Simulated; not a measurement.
Notes on ThTi2O6

```yaml
crystal:
  lattice:
    - [8.22337, 1.89323, -6.10281]
    - [4.86278, -1.89323, 0.00000]
    - [1.50218, 1.89323, 6.10281]
  atoms:
    - { symbol: Ti, position: [0.21375, 0.82200, 0.60825] }
    - { symbol: Ti, position: [0.71375, 0.82200, 0.10825] }
    - { symbol: Ti, position: [0.28625, 0.17800, 0.89175] }
    - { symbol: Ti, position: [0.78625, 0.17800, 0.39175] }
    - { symbol: O, position: [0.44350, 0.29800, 0.85450] }
    - { symbol: O, position: [0.94350, 0.29800, 0.35450] }
    - { symbol: O, position: [0.05650, 0.70200, 0.64550] }
    - { symbol: O, position: [0.55650, 0.70200, 0.14550] }
    - { symbol: Th, position: [0.00000, 0.00000, 0.00000] }
    - { symbol: Th, position: [0.50000, 0.00000, 0.50000] }
    - { symbol: O, position: [0.33000, 0.97400, 0.64400] }
    - { symbol: O, position: [0.83000, 0.97400, 0.14400] }
    - { symbol: O, position: [0.17000, 0.02600, 0.85600] }
    - { symbol: O, position: [0.67000, 0.02600, 0.35600] }
    - { symbol: O, position: [0.27150, 0.66000, 0.38850] }
    - { symbol: O, position: [0.77150, 0.66000, 0.88850] }
    - { symbol: O, position: [0.22850, 0.34000, 0.11150] }
    - { symbol: O, position: [0.72850, 0.34000, 0.61150] }
```

The numbers come from plane-wave PAW DFT: PBE, with U_eff = 1.29 eV on Ti d (all-electron-ortho-atomic projectors), collinear spin, 420 eV, 3×5×3 (shifted by 0.5, 0, 0 steps) k points, fermi-dirac occupations (width 0.1 eV). Nothing was relaxed.

The state carries no moments; the state need not be the lowest.

Contacts: Ti–O at 1.81 Å: least valence density 1.04 e/Å³ and ELF 0.26 there. Th–O at 2.32 Å: least valence density 0.56 e/Å³ and ELF 0.27 there. These are pseudo-fields; inside the PAW spheres they differ from the all-electron ones.
Charges: Bader charges in e: Th +2.74, Ti +2.28, O -1.23 to -1.19. In the mean Th gives up most and O takes most.
Stress: The pressure is 11.7 GPa (compression positive), so with the atoms held at these fractions the cell would first expand; the forces are large, so a full relaxation may end otherwise. The principal stresses 7.0, 13.1, 15.0 GPa differ, so its shape would change too.
Band edges: Within 0.7 eV of the edges, the states project mainly on O p (90 %) below the gap and on Ti d (81 %) above it.
Electronic structure: The gap on the k mesh is 3.42 eV; the mesh may miss the band edges, so the true gap of this level can be smaller.

Origin: a database entry at a rescaled volume. Caveats: the input typed no starting moments; an odd or shifted mesh can miss the band edges, so this level's true gap may be smaller; no spin-orbit coupling, which can shift this gap by tenths of an eV; atoms or cell far from equilibrium.

Cost: the run behind this (18 atoms in its input) needed 79 s of wall time on 4 threads (processor not recorded). The program was a development build.
